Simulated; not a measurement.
## Random displacements in Ga2AsP

These are results of DFT PBE, scalar-relativistic, plane waves, PAW, not measurements. Cutoff 350 eV, Γ-centred 6×6×6 k-points, Gaussian smearing of 0.05 eV. The mesh is coarse. The cutoff lies under the one recommended for these potentials. No spin polarisation. Energies are free energies at this smearing, counted from the undisturbed cell; pressure is positive in compression.

The undisturbed cell (as given, not relaxed at this level, and it needn't be the usual structure):

```xyz
4
Lattice="1.9651 1.1346 6.4173 -1.9651 1.1346 6.4173 0.0000 -2.2691 6.4173" Properties=species:S:1:pos:R:3 pbc="T T T"
Ga    0.0000    0.0000   19.2047
Ga    0.0000    0.0000    9.6739
P     0.0000    0.0000   12.0328
As    0.0000    0.0000    2.4052
```

The atoms are displaced (Å, in the unstrained cell):

| atom | ux | uy | uz |
| --- | --- | --- | --- |
| Ga1 | 0.587 | 0.277 | -0.023 |
| Ga2 | -0.490 | -0.118 | 0.065 |
| P3 | -0.316 | 0.145 | -0.168 |
| As4 | 0.220 | -0.304 | 0.126 |

Strain (Voigt, engineering shear): (0.0179, 0.0212, 0.0019, -0.0008, 0.0162, 0.0359).

What are the energy change, the stress and the forces?

ΔE = 2250.6 meV/atom; stress (xx, yy, zz, yz, xz, xy; compression positive) (48.09, 30.21, 29.27, -28.39, 6.84, -6.11) GPa.
```
atom Fx (eV/Å) Fy Fz
 Ga1     -10.17   -9.98    8.83
 Ga2      14.04  -10.65    6.57
  P3      10.42    9.59   -5.35
 As4     -14.28   11.04  -10.04
```

Cost: 1 run of about 0.16 core-minutes, on Intel Xeon 6975P-C (Granite Rapids) (shared hosts).